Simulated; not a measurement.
# MnH2O2 under changes of volume

One of the cells (10.066 Å³/atom); the others are scaled copies at fixed shape and fractional positions:

```
Mn O H
1.0
     3.60676    0.00000    0.00000
    -1.80338    3.12355    0.00000
     0.00000    0.00000    4.46754
Mn O H
1 2 2
Cartesian
  0.0000 2.0824 4.3659
  1.8034 1.0412 0.9245
  0.0000 0.0000 3.5552
  1.8034 1.0412 1.9008
  0.0000 0.0000 0.0761
```

The cell comes from a database or a generator and needn't be the stable form of this composition.

```yaml
Program: an electronic-structure code
Functional: PBE
Potentials_or_basis: built-in PAW
Cutoff: "420 eV (not typed: the program's choice for these potentials)"
k_mesh: 9 × 9 × 6
Occupations: fermi-dirac, width 0.05 eV
Spin: collinear spin, ferromagnetic start
Starting_moments: "[4.0, 0.0, 0.0, 0.0, 0.0] μB"
```

```tsv
volume (Å³/atom)	energy over the lowest point (meV/atom)	pressure (GPa)	gap on the mesh (eV)	largest force (eV/Å)
9.462	?	?	?	?
9.664	2.83	3.3	0.76	0.633
9.865	0.14	1.1	0.77	0.345
10.066	0.00	-0.9	0.77	0.147
10.267	2.25	-2.7	0.78	0.496
10.469	6.66	-4.3	0.79	0.823
10.670	12.94	-5.8	0.80	1.131
```

Task: What does the run at 9.462 Å³/atom give?

Result: Energy over the lowest point 8.50 meV/atom; pressure 5.7 GPa; gap on the mesh 0.75 eV; largest force 1.040 eV/Å.

Worked out: A Birch-Murnaghan fit of order 3 (a polynomial in V^(-2/3)) to the other rows has its minimum at 9.97 Å³/atom with B0 = V·E''(V) = 97 GPa and B' = 4.0 at fixed shape and positions, which overstates the stiffness. It gives 8.46 meV/atom at 9.462 Å³/atom, against the run's 8.50, and -dE/dV = 5.7 GPa, against 5.7. A straight line through the other rows of the gap, of slope 0.389 eV per unit of ln V, extrapolates to 0.75 eV, against the run's 0.75.

Energies are extrapolated to zero smearing.

Caveats: odd divisions of the mesh miss points on the zone boundary, where band edges often lie, so the gap on the mesh can be too wide; a cell with one magnetic atom can't hold antiferromagnetic order, which such compounds often take; forces of over 1 eV/Å show positions far from the minimum, so gaps and moduli don't describe the material at rest (some runs).

A mesh can miss the band edges.

Cost: 7 timed runs behind this (PBE single point; inputs of 5 atoms) took 17 to 23 s of wall time each (median 18 s), on 2 threads of Intel Xeon at 2.5 GHz (Skylake/Cascade Lake). Launch command: `dft run input.yaml --threads 2 --pin off --max-ram 5120MiB --backend cpu --events-out ev --progress --plain --runs-dir out`. The hosts were shared, so the times are rough. The program was a development build.
